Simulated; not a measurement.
Bulk crystal (Ag$_{3}$Sn) after relaxation:

```
Ag Sn
1.0
     4.88761    0.00000    0.00000
     0.00000    6.04222    0.00000
     0.00000    0.00000    5.26125
Ag Sn
6 2
Direct
  0.00000 0.74903 0.33705
  0.00000 0.25097 0.33705
  0.50000 0.24903 0.66295
  0.50000 0.75097 0.66295
  0.50000 0.00000 0.17411
  0.00000 0.50000 0.82589
  0.00000 0.00000 0.83294
  0.50000 0.50000 0.16706
```

Miller indices refer to the conventional cell of Pmmn (No. 59), a = 4.888 Å, b = 6.042 Å, c = 5.261 Å, α = 90.00°, β = 90.00°, γ = 90.00°.

The (011) slab of 24 planes, 11.2 Å thick with 15 Å of vacuum as cut; outer planes Ag (top) and Ag (bottom).

Computed with an electronic-structure code, DFT PBE, scalar-relativistic, plane waves, PAW. Settings: cutoff 420 eV, Γ-centred mesh 7×5×1 on the computed 24-atom cell, Gaussian smearing of 0.10 eV; no spin polarisation. A dipole correction removes the field between periodic images along c.

The slab's middle planes relax by over 3 % too, so it holds no bulk-like region.

Results for the relaxed slab:

For the relaxed slab, the surface energy (mean of both faces) is 0.69 J/m². The work function is 4.27 eV (top), 4.22 eV (bottom). The dipole of the slab along +c, per cell is -0.01 e·Å.

Relaxation lowers the energy by 0.072 J/m² a face; the largest move is 0.270 Å.

```tsv
plane (bottom to top)	atoms	spacing to next, bulk (Å)	relaxed (Å)	change (%)
1	Ag	0.314	0.100	-68.2
2	Sn	0.658	0.578	-12.3
3	Sn	0.314	0.363	+15.7
4	Ag	0.691	0.608	-12.1
5	Ag	0.349	0.257	-26.4
6	Ag	0.602	0.905	+50.3
7	Ag	0.349	0.206	-40.9
8	Ag	0.691	0.628	-9.2
9	Ag	0.314	0.354	+12.8
10	Sn	0.658	0.674	+2.4
11	Sn	0.314	0.273	-12.8
12	Ag	0.691	0.908	+31.5
13	Ag	0.349	0.155	-55.7
14	Ag	0.602	0.622	+3.4
15	Ag	0.349	0.337	-3.5
16	Ag	0.691	0.630	-8.8
17	Ag	0.314	0.319	+1.6
18	Sn	0.658	0.961	+45.9
19	Sn	0.314	0.080	-74.4
20	Ag	0.691	0.809	+17.1
21	Ag	0.349	0.153	-56.1
22	Ag	0.602	0.501	-16.9
23	Ag	0.349	0.303	-13.2
24	Ag
```

Wall times, where recorded: PBE single point (2 runs, 8 to 24 atoms), 30 s to 2.2 min each on 4 threads; PBE cell relaxation (8 atoms), 11 min on 2 threads; PBE relaxation (24 atoms), 17 min on 4 threads. They ran on various Arm Neoverse and Intel Xeon processors. Launch command of the longest: `dft run input.yaml --threads 4 --pin off --max-ram 10240MiB --backend cpu --events-out ev --progress --plain --runs-dir out`. The times give a sense of scale, and aren't a controlled comparison. The hosts were shared, so the times are rough. The program was a development build.
